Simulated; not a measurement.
## How far is PAW off for NbRu?

```
Nb Ru
1.0
     3.03948    0.00000    0.00000
     0.00000    3.03948    0.00000
     0.00000    0.00000    3.42448
Nb Ru
1 1
Direct
  0.00000 0.00000 0.00000
  0.50000 0.50000 0.50000
```

Atom numbers follow the list: Nb1, Ru2.

The cell comes from COD entry 1538200, which wasn't checked; take it as a given geometry. The listed cell was then made from it by scaling, straining or moving an atom.

Spin polarisation is left out, and whether a magnetic state lies lower isn't shown here.

Methods: DFT, r2SCAN, PAW with the program's default frozen-core files, scalar-relativistic; DFT, r2SCAN, all-electron LAPW, scalar-relativistic.

For PAW: a Γ-centred 11×11×10 k mesh, Fermi–Dirac smearing of 0.05 eV, cutoff 500 eV, no spin polarisation; the PAW files were made with PBE, and the program remakes their frozen cores for this functional. LAPW targets a basis error of 0.5 meV/atom. The runs share mesh, smearing and spin set-up. Plane-wave (PAW) pressures include the program's estimate of the Pulay term.

Stress and pressure are positive in compression.

The cell's volume is scaled by 1.04.

```tsv
quantity	PAW	LAPW
pressure (GPa)	-0.54	-0.54
stress xx (GPa)	-0.09	-0.08
stress zz (GPa)	-1.43	-1.45
```

Time and hardware: of two timed runs behind this (inputs of 2 atoms), the shorter took 10 s of wall time and the longer 48 s, on one thread (processor not recorded). The program was a development build.
